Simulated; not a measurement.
## KF (Carobbiite): the effect of functional

Crystal: KF (Carobbiite).

```xyz
2
Lattice="0.0000 2.7243 2.7243 2.7243 0.0000 2.7243 2.7243 2.7243 0.0000" Properties=species:S:1:pos:R:3 pbc="T T T"
K     0.0000    0.0000    0.0000
F     2.7243    2.7243    2.7243
```

The cell isn't the ideal one: volume scaled by 1.06.

Alike in all runs:

```yaml
Program: an electronic-structure code
Task: single point
Potentials_or_basis: all-electron LAPW, scalar-relativistic
Basis_error_allowed: 0.001 eV/atom
k_mesh: 9 × 9 × 9
Occupations: fermi-dirac, width 0.05 eV
Spin: no spin polarisation
```

Question: One run gave: gap on the mesh 5.52 eV; pressure -4.7 GPa. Which functional did it use?
A. PBEsol
B. r2SCAN
C. LDA

Answer: C.

```csv
functional,cutoff,gap on the mesh (eV),pressure (GPa)
LDA,195 eV (chosen from the basis error),5.52,-4.7
PBEsol,196 eV (chosen from the basis error),5.76,-2.2
r2SCAN,196 eV (chosen from the basis error),6.53,-2.2
```

Caveats: an odd mesh through Γ misses points on the zone boundary, where band edges often lie.

Wall time of the runs with 2 atoms in the input: LDA single point, 4.2 s; PBEsol single point, 5.7 s; r2SCAN single point, 10 s. They ran on one thread of AMD EPYC 7R43 (Zen 3). This isn't a like-for-like benchmark. The hosts were shared, so the times are rough. The program was a development build.
